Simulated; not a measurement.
**FeClO, a database entry at a rescaled volume**

```xyz
12
Lattice="7.5885 0.0000 0.0000 0.0000 7.7403 0.0000 0.0000 0.0000 3.3389" Properties=species:S:1:pos:R:3 pbc="T T T"
Fe    0.0000    0.7508    1.6695
Fe    3.7942    0.7508    1.6695
Fe    1.8971    6.9894    0.0000
Fe    5.6914    6.9894    0.0000
Cl    0.0000    2.3608    0.0000
Cl    3.7942    2.3608    0.0000
Cl    1.8971    5.3795    1.6695
Cl    5.6914    5.3795    1.6695
O     0.0000    7.0978    0.0000
O     3.7942    7.0978    0.0000
O     1.8971    0.6424    1.6695
O     5.6914    0.6424    1.6695
```

The numbers come from plane-wave PAW DFT: PBE, with U_eff = 4.34 eV on Fe d (all-electron-ortho-atomic projectors), collinear spin, 420 eV, 3×3×6 Γ-centred k points, gaussian occupations (width 0.0173 eV). Nothing was relaxed.

Magnetic state (reached from a saved solution, and it need not be the lowest): Fe1 down, Fe2 up, Fe3 down, Fe4 up.

(1) How is the charge shared?

(2) Is there a gap, and of what kind?

(3) Is the cell too large or too small?

(4) Describe some of the short contacts.

(5) Which atom feels the largest force, and which way?

Origin: a database entry at a rescaled volume. Caveats: atoms or cell far from equilibrium; gaps of Fe, Co and Ni magnets come out low on these datasets.

## Answers

(1) Bader charges in e: Fe +1.73, Cl -0.53, O -1.20. In the mean Fe gives up most and O takes most.

(2) The gap is 1.80 eV, indirect or between spins (the least direct gap found is 1.81 eV). A semilocal functional usually gives too small a gap.

(3) The pressure is 10.3 GPa (compression positive), so with the atoms held at these fractions the cell would first expand; the forces are large, so a full relaxation may end otherwise. The principal stresses 7.4, 8.9, 14.5 GPa differ, so its shape would change too.

(4) Fe–O at 1.90 Å: least valence density 0.77 e/Å³ and ELF 0.20 there. Cl–Fe at 2.32 Å: least valence density 0.50 e/Å³ and ELF 0.23 there. Both are smooth PAW fields, read partly inside the augmentation spheres.

(5) The largest is on O10 (and as large on other atoms): 1.33 eV/Å, components (-0.13, 1.32, 0.00). It makes 88° with the line to a nearest neighbour, Fe3 at 1.90 Å.

Run time: the run behind this (12 atoms in its input) took 2.2 min (wall time) on 2 threads (processor not recorded). The program was a development build.
